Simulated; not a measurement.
**Response of TiRh to small distortions**

```
CELL_PARAMETERS angstrom
2.98800 0.00000 0.00000
0.00000 2.98800 0.00000
0.00000 0.00000 3.35000
ATOMIC_POSITIONS crystal
Ti 0.50000 0.50000 0.50000
Rh 0.00000 0.00000 0.00000
```

Atoms are numbered in the order listed.

The cell is COD entry 1523124, as deposited and not checked against the literature; nothing was relaxed.

Spin polarisation is left out, and whether a magnetic state lies lower isn't shown here.

Level of theory: DFT, PBE, all-electron PAW with datasets made for the crystal, scalar-relativistic.

Sampling and basis: a Γ-centred 11×11×10 k mesh, Fermi–Dirac smearing of 0.05 eV, cutoff 300 eV (chosen by the program for this cell), no spin polarisation.

The unchanged cell is at 0.53 GPa.

In a metal, stresses and small energies carry noise from the k mesh.

x, y and z are the Cartesian axes of the cell as listed; fractional coordinates follow a strain, and an engineering shear is twice the off-diagonal strain component.

With z strained by -2 % at fixed volume: energy change +7 meV/atom; stress change (xx, yy, zz, yz, xz, xy) -0.51, -0.51, 1.54, 0.00, 0.00, 0.00 GPa, compression positive.

**Question.** With this change (z strained by -4 % at fixed volume), what becomes of the energy and stress?

**Answer.** Energy change +15 meV/atom; stress change (xx, yy, zz, yz, xz, xy) 0.11, 0.11, 0.69, 0.00, 0.00, 0.00 GPa, compression positive.

With atom 2 (Rh) moved by (0.0000, 0.0000, 0.0800) Å: energy change +7 meV/atom; stress change (xx, yy, zz, yz, xz, xy) 0.40, 0.40, 0.43, 0.00, 0.00, 0.00 GPa, compression positive; change of the force on Rh2 (0.000, 0.000, -0.365) eV/Å.

**Question.** What force constant does this one finite step give for Rh2 along its displacement (all its periodic images move with it)?

**Answer.** k = −ΔF·u/|u|² = 4.57 eV/Å², so the force pulls the atom back.

Time and hardware: 4 timed runs behind this (inputs of 2 atoms) took 13 to 24 s of wall time each, on one thread of Arm Neoverse V1 (where recorded). Launch command of the longest: `dft run input.yaml --threads 1 --pin off --max-ram 2048MiB --backend cpu --events-out ev --progress --plain --runs-dir out`. Some hosts were shared, and the program was a development build.
